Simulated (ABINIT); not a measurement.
PtAu:

```xyz
2
Lattice="2.7991 0.0000 0.0000 -1.3996 2.4241 0.0000 0.0000 0.0000 4.8373" Properties=species:S:1:pos:R:3 pbc="T T T"
Au    0.0000    0.0000    2.4187
Pt    1.3996    0.8080    0.0000
```

The cell comes from a database or a generator and needn't be the stable form of this composition.

| Item | Value |
| --- | --- |
| Program | ABINIT 10.8.3 (patched build) |
| Task | relaxation of cell and atoms |
| Functional | PBE |
| Potentials or basis | JTH PAW PBE v2.0 |
| Cutoff | 544 eV |
| k mesh | 8 × 8 × 4 |
| Occupations | fermi-dirac, width 0.05 eV |
| Spin | no spin polarisation |

At the start: pressure 5.0 GPa; volume 16.41 Å³/atom.

**Question.** Where does the relaxation end?

**Answer.** Over 9 steps the energy falls by 6.4 meV/atom and the volume is 16.82 Å³/atom (+2.5 %); space group P-6m2 (No. 187, to 0.05 Å).

The path:
```tsv
step	energy change (eV)	largest force (eV/Å)	pressure (GPa)	volume (Å³)
1	0.0000	0.0000	5.04	32.82
2	-0.0109	0.0000	1.82	33.33
3	-0.0127	0.0000	0.08	33.63
4	-0.0128	0.0000	-0.02	33.65
5	-0.0128	0.0000	-0.10	33.66
6	-0.0128	0.0000	-0.10	33.66
7	-0.0128	0.0000	-0.04	33.64
8	-0.0128	0.0000	-0.01	33.64
9	-0.0128	0.0000	0.00	33.64
```

Final structure:
```
Au Pt
1.0
     2.82720    0.00000    0.00000
    -1.41360    2.44843    0.00000
     0.00000    0.00000    4.85916
Au Pt
1 1
Direct
  0.00000 0.00000 0.50000
  0.66667 0.33333 0.00000
```

Time and hardware: the PBE cell relaxation behind this (2 atoms in its input) took 1.7 min of wall time on one thread of AMD EPYC 9R45 (Zen 5). The command was `abinit run.abi > log 2>&1`. The host was shared with other jobs.
